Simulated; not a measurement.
Method: DFT PBE, scalar-relativistic, plane waves, PAW. All cells share a 420 eV cutoff and Γ-centred k meshes spaced at most about 0.3 Å⁻¹ (about 0.25 or finer for metals, 2π included). No spin polarisation.

All energies are static (0 K, no zero-point motion).

Problem. Which of these relaxed structures of TiS2 is the lowest in energy?
A.

```
Ti S
1.0
     3.90004    0.00000    0.00000
     0.00000    3.90004    0.00000
     0.00000    0.00000    6.47155
Ti S
2 4
Direct
  0.00000 0.50000 0.76132
  0.50000 0.00000 0.23868
  0.00000 0.00000 0.00000
  0.50000 0.50000 0.00000
  0.00000 0.50000 0.37785
  0.50000 0.00000 0.62215
```

B.

```
Ti S
1.0
    -2.84238    2.84238    2.88435
     2.84238   -2.84238    2.88435
     2.84238    2.84238   -2.88435
Ti S
2 4
Direct
  0.25000 0.25000 0.00000
  0.75000 0.75000 0.00000
  0.66016 0.16016 0.82032
  0.16016 0.33984 0.50000
  0.33984 0.83984 0.17968
  0.83984 0.66016 0.50000
```

Solution. A. The other, B, lies 42 meV/atom higher. Forms: A P4/nmm; B I4/mcm. Counting S atoms around Ti (those within 1.25 times the shortest such distance or 1.15 times the sum of covalent radii; a plus sign parts nearer from farther groups): A has Ti 5+4; B has Ti 8. Both come from invented guesses. The lowest form computed isn't among them: it has the cadmium iodide type, space group P-3m1 (No. 164), 22.1 Å³/atom, is reached from a cell as deposited in COD and lies 0.38 eV/atom below the best shown.

Cells relaxed within their symmetry can be saddle points. Some types were kept out of the candidates beforehand, so the set may lack a known form.
